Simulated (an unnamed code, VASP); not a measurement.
## Cross-check of ThTl3 between VASP and the unnamed code

Aim: how closely do two programs agree when they are given the same cell, functional and k mesh? The cell is taken from a series of runs on this material, whose earlier steps may have relaxed, scaled, displaced or heated it; both programs get it as it stands.

Method: plane waves, with VASP 6.6.1 beside it; PBEsol, in the unnamed code.

## Step 1: The structure

The structure is cubic, space group Pm-3m (No. 221). The conventional cell has a = 4.748 Å, b = 4.748 Å, c = 4.748 Å, α = 90.00°, β = 90.00°, γ = 90.00°. Nearest to Th lie 12 Tl at 3.36 Å. Nearest to Tl lie 4 Th at 3.36 Å and 8 Tl at 3.36 Å. Farther neighbours are not listed.

Structure file:

```cif
data_structure
_symmetry_space_group_name_H-M 'P 1'
_symmetry_Int_Tables_number 1
_cell_length_a 4.7480
_cell_length_b 4.7480
_cell_length_c 4.7480
_cell_angle_alpha 90.000
_cell_angle_beta 90.000
_cell_angle_gamma 90.000
_cell_volume 107.04
loop_
_atom_site_label
_atom_site_type_symbol
_atom_site_fract_x
_atom_site_fract_y
_atom_site_fract_z
_atom_site_occupancy
Th1 Th 0.00000 0.00000 0.00000 1
Tl2 Tl 0.00000 0.50000 0.50000 1
Tl3 Tl 0.50000 0.00000 0.50000 1
Tl4 Tl 0.50000 0.50000 0.00000 1
```

## Step 2: unnamed code: zone-centre phonons, PBEsol

The unnamed code runs on its default PAW (the set named soft_2) files.

Second derivatives magnify differences that forces hide, and they need a tight electronic threshold.

input.yaml reads:

```yaml
crystal:
  lattice:
    - [4.748, 0.0, 0.0]
    - [0.0, 4.748, 0.0]
    - [0.0, 0.0, 4.748]
  atoms:
    - { symbol: Th, position: [0.0, 0.0, 0.0] }
    - { symbol: Tl, position: [0.0, 0.5, 0.5] }
    - { symbol: Tl, position: [0.5, 0.0, 0.5] }
    - { symbol: Tl, position: [0.5, 0.5, 0.0] }
kpoints:
  mp_grid: { grid: [10, 10, 10] }
hamiltonian:
  xc: pbesol
scf:
  occupations: { method: methfessel_paxton, width: 0.2 }
output:
  eigenvalues: true
phonons:
  method: dfpt
```

Started as:

```bash
$ dft run input.yaml --threads 4 --pin off --max-ram 16384MiB --backend cpu --events-out ev --progress --plain --runs-dir out
```

Numbers of over 12 decimals in the logs are rounded to 6 here.

The log of the run:

```text
zone centre: on kpoints.mp_grid the ground state, and the responses unless they are solved on pairs of k-points, stand on 216 of the mesh's 1000 k-points, reduced under 8 symmetry operations, with k and −k counted as one. Each operation leaves every solved displacement unchanged or reverses it
Engine: dft, aarch64-unknown-linux-gnu
Pseudopotentials: kind: paw
Pseudopotential: Th, paw, valence charge 12, recommended cutoff 420 eV (normal), Th.paw
Pseudopotential: Tl, paw, valence charge 13, recommended cutoff 420 eV (normal), Tl.paw
Functional definition: PBEsol
  exchange = pbesol_x
  correlation = pbesol_c
Crystal: 4 atoms, lattice volume = 107.037 Å³
Basis set: ecut = 420 eV, 2103 PW (Γ), exchange–correlation on 64×64×64 points (8 copies of the dense FFT grid, shifted against one another)
Bands: 31, of which v1, the nominal top of the filled ones, is band 26 counted from 1 (25 counted from 0)
Symmetry: 48 space group operations
k-points: 216 of 1000 (irreducible under 8 space group operations)
Non-local potential: Th, projectors of the file, l = 0: 3, l = 1: 2, l = 2: 2, l = 3: 3
Non-local potential: Tl, projectors of the file, l = 0: 2, l = 1: 2, l = 2: 2, l = 3: 1
PAW form: soft (Blöchl's): semilocal exchange-correlation on the pseudo side does not see the compensation charge
PAW frozen core: Th, regenerated for the run's functional, and the local potential with it (the file was generated under x = pbe(κ = 0.804, μ = 0.219515), c = pbe(β = 0.066725))
PAW frozen core: Tl, regenerated for the run's functional, and the local potential with it (the file was generated under x = pbe(κ = 0.804, μ = 0.219515), c = pbe(β = 0.066725))
PAW one-centre angular grid: Th, 590 points (default); XC on 64 Gauss nodes
PAW one-centre angular grid: Tl, 590 points (default); XC on 64 Gauss nodes
Initial density: superposition of atomic densities (neutral atoms: chi_scale 0, normalization atom), corrected by the library's trained network
Initial wavefunctions: pseudopotential atomic-orbital guess
Functional: x = pbesol(κ = 0.804, μ = 0.123457), c = pbesol(β = 0.046)
SCF iter   1: F=—  HF=-46944.056145 eV  |F-HF|=—  |Δ(HF+E_count)|=         —  Δρ=2.61e-3  dr2=9.08e-3  ethr=1.77e-3  ⟨swp⟩=5.0  Hψ=26848  notcnv=0
preconditioner: auto → Kerker (q_TF=auto, 2.411 Å⁻¹)  [metal: Δε(μ)=0.041 eV  Ē_g=11.437 eV  σ=0.200 eV  W_gap=0.17  n_scr=26 (ndim 8)  ℏωp=25.1 eV  f_vac=0.000  D(μ)=2.31/eV (n_scr^D=18)]
SCF iter   2: F=—  HF=-46944.054154 eV  |F-HF|=—  |Δ(HF+E_count)|=   1.99e-3  S|Δr|=    0.00e0  Δρ=1.37e-3  dr2=3.14e-3  ethr=1.78e-5  ⟨swp⟩=2.6  Hψ=13441  notcnv=0
SCF iter   3: F=—  HF=-46944.053475 eV  |F-HF|=—  |Δ(HF+E_count)|=   6.79e-4  S|Δr|=    0.00e0  Δρ=3.21e-4  dr2=3.54e-4  ethr=6.16e-6  ⟨swp⟩=2.9  Hψ=12966  notcnv=0
SCF iter   4: F=—  HF=-46944.053382 eV  |F-HF|=—  |Δ(HF+E_count)|=   9.32e-5  S|Δr|=    0.00e0  Δρ=8.08e-5  dr2=1.08e-5  ethr=6.94e-7  ⟨swp⟩=2.0  Hψ=8093  notcnv=0
SCF iter   5: F=—  HF=-46944.053381 eV  |F-HF|=—  |Δ(HF+E_count)|=   5.75e-7  S|Δr|=    0.00e0  Δρ=2.65e-5  dr2=1.02e-6  ethr=2.12e-8  ⟨swp⟩=2.3  Hψ=11374  notcnv=0
SCF iter   6: F=—  HF=-46944.053382 eV  |F-HF|=—  |Δ(HF+E_count)|=   7.11e-7  S|Δr|=    0.00e0  Δρ=5.26e-6  dr2=4.54e-8  ethr=2.00e-9  ⟨swp⟩=2.1  Hψ=8347  notcnv=0
SCF iter   7: F=—  HF=-46944.053382 eV  |F-HF|=—  |Δ(HF+E_count)|=   8.93e-9  S|Δr|=    0.00e0  Δρ=1.22e-6  dr2=1.79e-9  ethr=8.90e-11  ⟨swp⟩=2.1  Hψ=12066  notcnv=0
SCF iter   8: F=—  HF=-46944.053382 eV  |F-HF|=—  |Δ(HF+E_count)|=  2.26e-10  S|Δr|=    0.00e0  Δρ=3.42e-7  dr2=1.62e-10  ethr=3.52e-12  ⟨swp⟩=2.0  Hψ=12322  notcnv=0
SCF iter   9: F=—  HF=-46944.053382 eV  |F-HF|=—  |Δ(HF+E_count)|=  2.91e-11  S|Δr|=    0.00e0  Δρ=9.13e-8  dr2=1.41e-11  ethr=1.00e-12  ⟨swp⟩=1.9  Hψ=7169  notcnv=0
SCF iter  10: F=-46944.053382 eV  HF=-46944.053382 eV  |F-HF|=2.18e-11  |Δ(HF+E_count)|=  2.18e-11  S|Δr|=    0.00e0  Δρ=1.91e-8  dr2=4.87e-13  ethr=1.00e-12  ⟨swp⟩=5.7  Hψ=30928  notcnv=0
the search or the solves at the SCF's close seem to have found levels that the self-consistency loop had missed (the run counts 3). By its estimate they hold under 1e-12 electrons; where the run keeps them, the occupations were computed again with them
SCF 1 converged in 10 iterations: F = -46944.053382 eV  dr2 = 4.87e-13
  greatest PAW one-centre occupation: 0.978 electrons in one spin orbital (limit 2), on the Th atom at site 0 (counted from 0), in its partial waves of l = 0
DFPT response loops at Γ: preconditioner auto → Kerker (q_TF=auto, 2.411 Å⁻¹) (partly filled bands, converged f_vac=0.000); β = 1.00, the filter's whole step (`scf.mixing.beta` (0.50) is not read by the response loops under this deck's `scf.mixing.preconditioner`; to damp them name `kerker` or `kerker_dos`, under which they read `scf.mixing.beta`, and type it under 1.00, their step now; both keys bind the ground state too); Broyden in place of MSR1
SCF converged after 10 iterations
Stability not checked: this state was not tested for a lower state beside it, because cold or Methfessel-Paxton smearing, or corrected tetrahedra, fill the levels in a way that the test cannot read (fill_not_monotonic; see scf.lower_state_search)
Free energy (F): -46944.053382 eV
Harris-Foulkes:  -46944.053382 eV  (|F-HF|=2.18e-11)
Internal energy: -46944.054376 eV  (E = F + TS)
E sigma→0 (E₀):  -46944.053630 eV
Entropy (-TS):   0.000994 eV (0.248 meV/atom)
Fermi energy:    13.284910 eV
--- Per-component energies (eV) ---
  E_band       = 99.216578
  E_kinetic    = 1230.597321
  E_local      = -2761.291951  (includes V_loc(G=0)·N_el)
  E_nonlocal   = 1115.049667
  E_hartree    = 997.781003
  E_xc         = -1073.077578
  E_vxc        = -606.174428  (∫ρ·V_xc dr)
  E_paw        = -41929.975364  (= ΣΔE_a)
  E_vpaw       = -874.526135  (= ΣTr[D̂ρ^β])
  E_aug_tail   = 0.000100  (compensation charges beyond the density's cutoff)
  E_ewald      = -4523.389697
  E_core_change = 0.252124  (= ΣΔE_core)
  E_smearing   = 0.000994  (= −TS)
  E_closure    = 0.000000  (closes the sum)
  Σ components = -46944.053382   (vs F -46944.053382, Δ=0.00e0)
--- Band table (eV; the first three rows and the last of 216) ---
  k-point 0: bands = [... 22 lower, 12.0539, 12.0539, 12.0539, 14.1224, 14.1224, 14.1224, 14.9442, 15.5076, ... 1 higher]
  k-point 1: bands = [... 22 lower, 12.0363, 12.0363, 12.2186, 13.8842, 14.0495, 14.0495, 14.9464, 15.3181, ... 1 higher]
  k-point 2: bands = [... 22 lower, 11.9622, 11.9622, 12.6168, 13.3032, 13.9424, 13.9424, 14.9523, 15.2186, ... 1 higher]
  k-point 215: bands = [... 22 lower, 9.8644, 11.8611, 11.8611, 11.8611, 14.8283, 14.8283, 14.8283, 14.9566, ... 1 higher]
--- Phonons (Γ-DFPT): 3 representative perturbations + reference, on 216 of 1000 k-points (Σ response iterations 8) ---
  k mesh reduced under 8 symmetry operations, with k and −k counted as one. Each operation leaves every solved displacement unchanged or reverses it
  ASR residual: 1.271e-4 → 0.000e0 eV/Å²; symmetrization residual: 4.100e-5 eV/Å²
  ASR residual per site (eV/Å²): 1.20e-4 1.27e-4 1.27e-4 1.27e-4
  Γ frequencies (cm⁻¹): 0.00 0.00 0.00 60.58 60.58 60.58 71.18 71.18 71.18 112.57 112.57 112.57
  non-analytic LO–TO correction: not included (Born effective charges unavailable; polar crystals: no LO–TO splitting at Γ)
```

Run time: 70 s. Hardware: 4 threads of Arm Neoverse V1, shared host; peak memory 2.7 GiB.

(Part 1 of 2 ends here.)

[Lines on the potential files, build, host, timing and source positions are cut from VASP's logs without a mark.]

[Logs are printed without paths, hosts, clocks, repeated set-up lines and the standing remarks that a program may print on its own settings, such as how far it seeks lower states.]

[Hosts, paths, dates, database ids (printed as entryN), source tags and the programs' standing remarks are cut or masked in the printed files.]

[VASP runs that did not converge can be left out without a line of their own.]
